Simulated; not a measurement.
# CuPt under changes of volume

One of the cells (13.644 Å³/atom); the others are scaled copies at fixed shape and fractional positions:

```xyz
2
Lattice="1.3623 0.7865 4.2445 -1.3623 0.7865 4.2445 0.0000 -1.5730 4.2445" Properties=species:S:1:pos:R:3 pbc="T T T"
Pt    0.0000    0.0000    6.3667
Cu    0.0000    0.0000    0.0000
```

The cell comes from a database or a generator and needn't be the stable form of this composition.

| Item | Value |
| --- | --- |
| Program | unnamed code |
| Functional | LDA |
| Potentials or basis | all-electron LAPW, scalar-relativistic |
| Cutoff | 288 eV (chosen from the basis error) |
| Basis error allowed | 0.001 eV/atom |
| k mesh | 11 × 11 × 11 |
| Occupations | fermi-dirac, width 0.05 eV |
| Spin | no spin polarisation |

```csv
volume (Å³/atom),energy over the lowest point (meV/atom),pressure (GPa)
12.825,3.59,4.9
13.098,0.00,-0.6
13.371,?,?
13.644,17.96,-9.6
13.916,37.50,-13.3
14.189,62.95,-16.5
14.462,93.57,-19.4
```

Q: What does the run at 13.371 Å³/atom give?

A: Energy over the lowest point 5.15 meV/atom; pressure -5.4 GPa.

Worked out: A Birch-Murnaghan fit of order 3 (a polynomial in V^(-2/3)) to the other rows has its minimum at 13.07 Å³/atom with B0 = V·E''(V) = 249 GPa and B' = 5.3 at fixed shape and positions, which overstates the stiffness. It gives 5.14 meV/atom at 13.371 Å³/atom, against the run's 5.15, and -dE/dV = -5.4 GPa, against -5.4.

Energies are extrapolated to zero smearing.

Timing: 7 timed runs behind this (LDA single point; inputs of 2 atoms) needed 54 to 61 s of wall time each (median 57 s), on one thread of Arm Neoverse V1. Launch command: `dft run input.yaml --threads 1 --pin off --max-ram 3072MiB --backend cpu --events-out ev --progress --plain --runs-dir out`. The hosts were shared, and the program was a development build.
